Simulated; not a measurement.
HgTe under changes of volume

One of the cells (28.929 Å³/atom); the others are scaled copies at fixed shape and fractional positions:

```xyz
2
Lattice="-3.0456 3.0456 1.5594 3.0456 -3.0456 1.5594 3.0456 3.0456 -1.5594" Properties=species:S:1:pos:R:3 pbc="T T T"
Hg    0.0000    3.0456    0.7797
Te    0.0000    0.0000    0.0000
```

Measurements of this composition are mostly on another form, of space group No. 216.

* Program: an electronic-structure code
* Functional: r2SCAN
* Potentials or basis: all-electron LAPW, scalar-relativistic
* Cutoff: 207 eV (chosen from the basis error)
* Basis error allowed: 0.001 eV/atom
* k mesh: 10 × 10 × 10
* Occupations: fermi-dirac, width 0.05 eV
* Spin: no spin polarisation

| volume (Å³/atom) | energy over the lowest point (meV/atom) | pressure (GPa) |
| --- | --- | --- |
| 27.193 | 5.98 | 2.0 |
| 27.772 | 1.07 | 0.8 |
| 28.351 | 0.00 | -0.2 |
| 28.929 | ? | ? |
| 29.508 | 7.56 | -1.9 |
| 30.086 | 15.45 | -2.5 |
| 30.665 | 25.64 | -3.1 |

**Question.** What does the run at 28.929 Å³/atom give?

**Answer.** Energy over the lowest point 2.30 meV/atom; pressure -1.1 GPa.

Worked out: A Birch-Murnaghan fit of order 3 (a polynomial in V^(-2/3)) to the other rows has its minimum at 28.24 Å³/atom with B0 = V·E''(V) = 47 GPa and B' = 5.2 at fixed shape and positions, which overstates the stiffness. It gives 2.29 meV/atom at 28.929 Å³/atom, against the run's 2.30, and -dE/dV = -1.1 GPa, against -1.1.

Energies are extrapolated to zero smearing.

Time and hardware: 7 timed runs behind this (r2SCAN single point; inputs of 2 atoms) needed 66 to 69 s of wall time each (median 69 s), on one thread of Arm Neoverse V2. Launch command: `dft run input.yaml --threads 1 --pin off --max-ram 3072MiB --backend cpu --events-out ev --progress --plain --runs-dir out`. The hosts were shared, so the times are rough. The program was a development build.
